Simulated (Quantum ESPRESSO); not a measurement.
Set up this calculation in Quantum ESPRESSO 7.5, as the native input.

```
Task                : band structure
Functional          : PBE
Potentials or basis : SSSP 1.3 efficiency PBE
Cutoff              : 748 eV
Density cutoff      : 5987 eV
k mesh              : 6 × 6 × 6
Occupations         : fermi-dirac, width 0.05 eV
Spin                : no spin polarisation
Mixing beta         : 0.5
Most SCF iterations : 120
SCF threshold       : 2.4e-09 Ry
```

The system is SiO2.

```
CELL_PARAMETERS angstrom
-5.10850 3.97895 2.47825
5.10850 -3.97895 2.47825
5.10850 3.97895 -2.47825
ATOMIC_POSITIONS crystal
Si 0.14340 0.89817 0.04157
Si 0.85660 0.10183 0.95843
Si 0.14340 0.60183 0.74523
Si 0.85660 0.39817 0.25477
O 0.90569 0.90569 0.00000
O 0.90569 0.40569 0.50000
O 0.03390 0.70843 0.82547
O 0.88296 0.20843 0.17453
O 0.12464 0.73590 0.23008
O 0.50582 0.89456 0.76992
O 0.12464 0.39456 0.88874
O 0.50582 0.23590 0.11126
```

One way to write it, as run:

pw.in

```
&CONTROL
  calculation = 'scf'
  prefix = 'pwscf'
  outdir = './tmp'
  pseudo_dir = './pseudo'
  tprnfor = .true.
  tstress = .true.
  disk_io = 'low'
/
&SYSTEM
  ibrav = 0
  celldm(1) = 8
  nat = 12
  ntyp = 2
  ecutwfc = 55
  ecutrho = 440
  nbnd = 43
  occupations = 'smearing'
  smearing = 'fd'
  degauss = 0.00367493
/
&ELECTRONS
  conv_thr = 2.4d-09
  electron_maxstep = 120
  mixing_beta = 0.5
/
ATOMIC_SPECIES
Si    28.0850 Si.pbe-n-rrkjus_psl.1.0.0.UPF
O     15.9990 O.pbe-n-kjpaw_psl.0.1.UPF
CELL_PARAMETERS alat
 -1.2067082384563   0.9398907204475   0.5854017210442
  1.2067082384563  -0.9398907204475   0.5854017210442
  1.2067082384563   0.9398907204475  -0.5854017210442
ATOMIC_POSITIONS crystal
Si     0.1434000000    0.8981700000    0.0415700000
Si     0.8566000000    0.1018300000    0.9584300000
Si     0.1434000000    0.6018300000    0.7452300000
Si     0.8566000000    0.3981700000    0.2547700000
O      0.9056900000    0.9056900000    0.0000000000
O      0.9056900000    0.4056900000    0.5000000000
O      0.0339000000    0.7084300000    0.8254700000
O      0.8829600000    0.2084300000    0.1745300000
O      0.1246400000    0.7359000000    0.2300800000
O      0.5058200000    0.8945600000    0.7699200000
O      0.1246400000    0.3945600000    0.8887400000
O      0.5058200000    0.2359000000    0.1112600000
K_POINTS automatic
6 6 6 0 0 0
```

bands.in

```
&CONTROL
  calculation = 'bands'
  prefix = 'pwscf'
  outdir = './tmp'
  pseudo_dir = './pseudo'
  disk_io = 'low'
  verbosity = 'high'
/
&SYSTEM
  ibrav = 0
  celldm(1) = 8
  nat = 12
  ntyp = 2
  ecutwfc = 55
  ecutrho = 440
  nbnd = 43
  occupations = 'smearing'
  smearing = 'fd'
  degauss = 0.00367493
/
&ELECTRONS
  conv_thr = 1d-08
  electron_maxstep = 120
  mixing_beta = 0.5
  diago_full_acc = .true.
  startingwfc = 'random'
/
ATOMIC_SPECIES
Si    28.0850 Si.pbe-n-rrkjus_psl.1.0.0.UPF
O     15.9990 O.pbe-n-kjpaw_psl.0.1.UPF
CELL_PARAMETERS alat
 -1.2067082384563   0.9398907204475   0.5854017210442
  1.2067082384563  -0.9398907204475   0.5854017210442
  1.2067082384563   0.9398907204475  -0.5854017210442
ATOMIC_POSITIONS crystal
Si     0.1434000000    0.8981700000    0.0415700000
Si     0.8566000000    0.1018300000    0.9584300000
Si     0.1434000000    0.6018300000    0.7452300000
Si     0.8566000000    0.3981700000    0.2547700000
O      0.9056900000    0.9056900000    0.0000000000
O      0.9056900000    0.4056900000    0.5000000000
O      0.0339000000    0.7084300000    0.8254700000
O      0.8829600000    0.2084300000    0.1745300000
O      0.1246400000    0.7359000000    0.2300800000
O      0.5058200000    0.8945600000    0.7699200000
O      0.1246400000    0.3945600000    0.8887400000
O      0.5058200000    0.2359000000    0.1112600000
K_POINTS crystal
60
 0.0000000000  0.0000000000  0.0000000000 1
-0.0441194344 -0.0441194344  0.0441194344 1
-0.0882388689 -0.0882388689  0.0882388689 1
-0.1323583033 -0.1323583033  0.1323583033 1
-0.1764777378 -0.1764777378  0.1764777378 1
-0.2205971722 -0.2205971722  0.2205971722 1
-0.2647166067 -0.2647166067  0.2647166067 1
-0.3088360411 -0.3088360411  0.3088360411 1
-0.4071693623 -0.2105027200  0.2105027200 1
-0.4535846811 -0.1052513600  0.1052513600 1
-0.5000000000  0.0000000000  0.0000000000 1
-0.3750000000 -0.1250000000 -0.1250000000 1
-0.2500000000 -0.2500000000 -0.2500000000 1
-0.1875000000 -0.3125000000 -0.1875000000 1
-0.1250000000 -0.3750000000 -0.1250000000 1
-0.0625000000 -0.4375000000 -0.0625000000 1
 0.0000000000 -0.5000000000  0.0000000000 1
 0.1029453470 -0.5637213196 -0.1029453470 1
 0.2058906941 -0.6274426392 -0.2058906941 1
 0.3088360411 -0.6911639589 -0.3088360411 1
 0.3470688329 -0.6529311671 -0.3470688329 1
 0.3853016247 -0.6146983753 -0.3853016247 1
 0.4235344165 -0.5764655835 -0.4235344165 1
 0.4617672082 -0.5382327918 -0.4617672082 1
 0.5000000000 -0.5000000000 -0.5000000000 1
 0.4285714286 -0.4285714286 -0.4285714286 1
 0.3571428571 -0.3571428571 -0.3571428571 1
 0.2857142857 -0.2857142857 -0.2857142857 1
 0.2142857143 -0.2142857143 -0.2142857143 1
 0.1428571429 -0.1428571429 -0.1428571429 1
 0.0714285714 -0.0714285714 -0.0714285714 1
 0.0000000000  0.0000000000  0.0000000000 1
-0.0573809541  0.0573809541 -0.0573809541 1
-0.1147619082  0.1147619082 -0.1147619082 1
-0.1721428624  0.1721428624 -0.1721428624 1
-0.2295238165  0.2295238165 -0.2295238165 1
-0.2869047706  0.2869047706 -0.2869047706 1
-0.3442857247  0.3442857247 -0.3442857247 1
-0.4016666788  0.4016666788 -0.4016666788 1
-0.3012500091  0.3012500091 -0.4262500091 1
-0.2008333394  0.2008333394 -0.4508333394 1
-0.1004166697  0.1004166697 -0.4754166697 1
 0.0000000000  0.0000000000 -0.5000000000 1
-0.0312500000 -0.0312500000 -0.4687500000 1
-0.0625000000 -0.0625000000 -0.4375000000 1
-0.0937500000 -0.0937500000 -0.4062500000 1
-0.1250000000 -0.1250000000 -0.3750000000 1
-0.1562500000 -0.1562500000 -0.3437500000 1
-0.1875000000 -0.1875000000 -0.3125000000 1
-0.2187500000 -0.2187500000 -0.2812500000 1
-0.2500000000 -0.2500000000 -0.2500000000 1
-0.5928306377  0.2105027200 -0.2105027200 1
-0.5609699779  0.2423633798 -0.2423633798 1
-0.5291093181  0.2742240396 -0.2742240396 1
-0.4972486583  0.3060846994 -0.3060846994 1
-0.4653879985  0.3379453592 -0.3379453592 1
-0.4335273387  0.3698060190 -0.3698060190 1
-0.4016666788  0.4016666788 -0.4016666788 1
 0.4016666788 -0.4016666788 -0.5983333212 1
 0.5000000000 -0.5000000000 -0.5000000000 1
```

Potentials or basis: SSSP 1.3 efficiency PBE.

Command:

```console
$ OMP_NUM_THREADS=1 mpirun -n 2 pw.x -nk 2 -in pw.in > pw.out
$ OMP_NUM_THREADS=1 mpirun -n 2 pw.x -nk 2 -in bands.in > bands.out
```

It gave:

The pressure is 3.3 GPa. The largest force is 0.441 eV/Å and the band gap on the k mesh is 5.73 eV, indirect (least direct gap 6.00 eV). The band gap along the path is 5.73 eV, indirect (least direct gap 6.00 eV).

Caveat: some levels on the path didn't converge.

Run time: 8.5 min on 2 MPI ranks on Arm Neoverse V2 (shared host), peak memory 1.2 GiB a rank.
